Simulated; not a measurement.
A (110) slab of Sn (Fd-3m (No. 227)), 5 planes, outer planes Sn (top) and Sn (bottom), with 10 atoms (Sn10) in a surface cell of A = 30.259 Å², as cut from the bulk:

```yaml
crystal:
  lattice:
    - [4.62558, 0.00000, 0.00000]
    - [0.00000, 6.54156, 0.00000]
    - [0.00000, 0.00000, 24.25116]
  atoms:
    - { symbol: Sn, position: [0.50000, 0.00000, 0.30926] }
    - { symbol: Sn, position: [0.00000, 0.25000, 0.30926] }
    - { symbol: Sn, position: [0.00000, 0.50000, 0.40463] }
    - { symbol: Sn, position: [0.50000, 0.75000, 0.40463] }
    - { symbol: Sn, position: [0.50000, 0.00000, 0.50000] }
    - { symbol: Sn, position: [0.00000, 0.25000, 0.50000] }
    - { symbol: Sn, position: [0.00000, 0.50000, 0.59537] }
    - { symbol: Sn, position: [0.50000, 0.75000, 0.59537] }
    - { symbol: Sn, position: [0.50000, 0.00000, 0.69074] }
    - { symbol: Sn, position: [0.00000, 0.25000, 0.69074] }
```

All numbers below come from DFT PBEsol, scalar-relativistic, plane waves, PAW. Plane waves to 420 eV, a k mesh through Γ of 8×6×1 on the computed 10-atom cell and Gaussian smearing (0.10 eV); no spin polarisation.

Against the same 10 atoms in the bulk, the slab as cut lies 3.279 eV higher and the relaxed slab 3.271 eV higher.

Q: Work out the surface energy before and after relaxation.

A: The slab has two faces, so γ = (E_slab − N·E_bulk)/(2A), the mean of both. As cut: 3.279/(2 × 30.259) = 0.0542 eV/Å², and 1 eV/Å² = 16.02 J/m², so γ = 0.87 J/m². Relaxed: 3.271/(2 × 30.259) = 0.0541 eV/Å² = 0.87 J/m². Relaxation recovers 0.2 % of the cost of cutting.

Q: A cut through this plane breaks about 2 nearest-neighbour bonds a surface cell. What does each broken bond cost, before relaxation?

A: One cut makes two faces and costs 2γA = 3.279 eV, shared by 2 bonds: 1.64 eV a bond. In a metal this is less than the cohesive energy a bond, since the bonds that remain at the surface strengthen.

Q: What is the ideal work of this cut, per area?

A: Griffith's ideal work is 2γ: 1.74 J/m² if the new faces stay rigid, 1.73 J/m² if they relax. One thickness was run, 5 planes, so γ can still shift with it.

Timing: 5 of the runs behind this (inputs of 2 to 10 atoms) took 22 s to 5.9 min of wall time each (median 24 s), on 1 to 4 threads of Arm Neoverse V2 or Intel Xeon Platinum 8375C (Ice Lake), where recorded. Of these: PBEsol cell relaxation (2 atoms), 22 s on one thread; PBEsol single point (2 runs, 2 to 10 atoms), 22 s to 2.3 min each on one thread; PBEsol relaxation (10 atoms), 5.9 min on one thread. Launch command of the longest: `dft run input.yaml --threads 1 --pin off --max-ram 2560MiB --backend cpu --events-out ev --progress --plain --runs-dir out`. Each time covers all that its run computed. Some hosts were shared, so the times are rough. The program was a development build.
